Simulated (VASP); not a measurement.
**AgPd under changes of volume**

One of the cells (16.322 Å³/atom); the others are scaled copies at fixed shape and fractional positions:

```
CELL_PARAMETERS angstrom
1.42129 0.82058 4.66505
-1.42129 0.82058 4.66505
0.00000 -1.64117 4.66505
ATOMIC_POSITIONS crystal
Ag 0.00000 0.00000 0.00000
Pd 0.50000 0.50000 0.50000
```

The cell comes from a database or a generator and needn't be the stable form of this composition.

```yaml
Program: VASP 6.6.1
Functional: PBE
Potentials_or_basis: VASP PAW PBE potentials, release 64 (Ag, Pd)
Cutoff: 520 eV
k_mesh: 11 × 11 × 11
Occupations: fermi-dirac, width 0.05 eV
Spin: no spin polarisation
```

| volume (Å³/atom) | energy over the lowest point (meV/atom) | pressure (GPa) |
| --- | --- | --- |
| 15.042 | ? | ? |
| 15.362 | 29.56 | 9.9 |
| 15.682 | 13.36 | 6.3 |
| 16.322 | 0.00 | 0.5 |
| 16.642 | 1.34 | -1.9 |
| 16.963 | 7.16 | -4.0 |

Problem. What does the run at 15.042 Å³/atom give?

Solution. Energy over the lowest point 53.30 meV/atom; pressure 13.9 GPa.

Worked out: A Birch-Murnaghan fit of order 3 (a polynomial in V^(-2/3)) to the other rows has its minimum at 16.39 Å³/atom with B0 = V·E''(V) = 127 GPa and B' = 5.7 at fixed shape and positions, which overstates the stiffness. It gives 53.31 meV/atom at 15.042 Å³/atom, against the run's 53.30, and -dE/dV = 13.9 GPa, against 13.9.

Energies are extrapolated to zero smearing.

Cost: 6 timed runs behind this (PBE equation of state; inputs of 2 atoms) needed 96 s to 2.7 min of wall time each (median 2.1 min), on one MPI rank of Intel Xeon Platinum 8488C (Sapphire Rapids). Launch command: `mpirun -np 1 vasp_std > vasp.out`. The hosts were shared with other jobs.
